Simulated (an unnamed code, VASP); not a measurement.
## AlCo3 in VASP and in the unnamed code

```
CELL_PARAMETERS angstrom
3.57495 0.00000 0.00000
0.00000 3.57495 0.00000
0.00000 0.00000 3.57495
ATOMIC_POSITIONS crystal
Co 0.00000 0.50000 0.50000
Co 0.50000 0.00000 0.50000
Co 0.50000 0.50000 0.00000
Al 0.00000 0.00000 0.00000
```

The cell comes from a database or a generator and needn't be the stable form of this composition.

Alike in both runs: task single point; functional PBEsol; k mesh 8 × 8 × 8; occupations fermi-dirac, width 0.05 eV; collinear spin.

```csv
,VASP,unnamed code
version,VASP 6.6.1,unnamed code
potentials or method,"VASP PAW PBE potentials, release 64 (Co, Al)",unnamed-code PAW
plane-wave cutoff (eV),520,420
valence electrons in the cell,30,54
```

VASP gave:

- gap on the k mesh at the Fermi level (eV): none
- pressure (GPa): -7.6
- net moment per atom (μB): 0.96
- size of the moment on the site where the two differ most (μB): 1.31

Question: Which values does the unnamed code return?

Answer: gap on the k mesh at the Fermi level (eV): none; pressure (GPa): -7.4; net moment per atom (μB): 0.96; size of the moment on the site where the two differ most (μB): 1.34.

Site moments also hang on the region over which each program counts them. A gap of «none» marks a metal or a gap that the smearing closes. The two sets of potentials don't hold the same shells in valence.

Caveats: the PAW data sets were made with another functional, which shifts forces and pressure a little (VASP); the PAW data sets come from PBE, with cores solved anew for the run's functional, which leaves a small shift of forces and pressure (unnamed code).

How long it took:

- unnamed code: 7.2 s of wall time on 1 thread of an Intel Xeon at 2.3 GHz, started by `dft run input.yaml --threads 1 --pin off --max-ram 3584MiB --backend cpu --events-out ev --progress --plain --runs-dir out`.

Each run was timed once on a host shared with other jobs, which can slow it. A run may also have computed things that aren't shown. The unnamed code was a development build.
